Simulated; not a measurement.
## Two states of LiTiS₂

```
Ti S Li
1.0
     3.39186    0.00000    5.67208
    -1.69593    2.93744    0.00000
     3.39186    0.00000   -5.67208
Ti S Li
2 4 2
Direct
  0.00000 0.00000 0.00000
  0.50000 0.00000 0.50000
  0.29165 0.66670 0.04165
  0.79165 0.66670 0.54165
  0.20835 0.33330 0.45835
  0.70835 0.33330 0.95835
  0.25000 0.00000 0.75000
  0.75000 0.00000 0.25000
```

Single point with r2SCAN. Cutoff 500 eV, PAW datasets, 6×6×6 Γ-centred k mesh, cold filling (width 0.0223 eV).

State A: no moments (no spin polarisation). State B: Ti1 up, Ti2 up (collinear spin).

Problem. Which state is lower, and how do they differ?

Solution. State B is lower by 3.4 meV an atom at zero smearing. So small a gap isn't resolved on this mesh where a state is a metal.

| state | free energy (meV/atom) | largest moment in a small sphere (μB) | net moment (μB/cell) | gap on mesh (eV) | pressure (GPa) | largest force (eV/Å) |
| --- | --- | --- | --- | --- | --- | --- |
| A | 3.4 | 0.00 | 0.00 | metal | 10.2 | 0.11 |
| B | 0.0 | 0.37 | 1.02 | metal | 10.6 | 0.09 |

Origin: a database entry at a rescaled volume. Caveats: the k mesh is coarse if the cell is a metal; atoms or cell far from equilibrium.

Of two timed runs behind this (inputs of 8 atoms), the shorter took 2 min of wall time and the longer 11 min, on one thread (processor not recorded). The program was a development build.
